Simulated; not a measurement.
MnSe:

```
CELL_PARAMETERS angstrom
0.00000 2.73429 2.73429
2.73429 0.00000 2.73429
2.73429 2.73429 0.00000
ATOMIC_POSITIONS crystal
Se 0.50000 0.50000 0.50000
Mn 0.00000 0.00000 0.00000
```

The cell is a database's computed one.

Base run:

| Property | Result |
| --- | --- |
| Program | unnamed code |
| Functional | LDA |
| Potentials or basis | built-in PAW |
| Cutoff | 420 eV (not typed: the program's choice for these potentials) |
| k mesh | 8 × 8 × 8 |
| Occupations | fermi-dirac, width 0.05 eV |
| Spin | collinear spin, ferromagnetic start |
| Starting moments | [0.0, 4.0] μB |
| Hubbard terms | Mn d U = 3 eV |

Its results: band gap on the k mesh none (metal or under the smearing width); pressure -3.2 GPa; net moment 5.00 μB per cell; site moments Se +0.12; Mn +4.51 μB.

After a change of settings the same cell gave: band gap on the k mesh none (metal or under the smearing width); pressure -6.7 GPa; net moment 4.82 μB per cell; site moments Se +0.13; Mn +4.35 μB. Which change was it?
A. hubbard terms from Mn d U = 3 eV to none; hubbard projectors from ortho-atomic (the default) to none
B. hubbard terms from Mn d U = 3 eV to Mn d U = 1 eV
C. hubbard terms from Mn d U = 3 eV to Mn d U = 5 eV

B.

Caveats: the magnetic or orbital state may not be the lowest; a cell with one magnetic atom can't hold antiferromagnetic order, which such compounds often take; the PAW data sets come from PBE, with cores solved anew for the run's functional, which leaves a small shift of forces and pressure.

Runs at the PBE level aren't shown here.

Wall times with 2 atoms in the input: LDA+U band structure (7 runs), 6.2 to 7.8 s each; LDA band structure, 7 s. They ran on 2 threads of Arm Neoverse V1. Launch command: `dft run input.yaml --threads 2 --pin off --max-ram 5632MiB --backend cpu --events-out ev --progress --plain --runs-dir out`. This isn't a like-for-like benchmark. The hosts were shared, and the program was a development build.
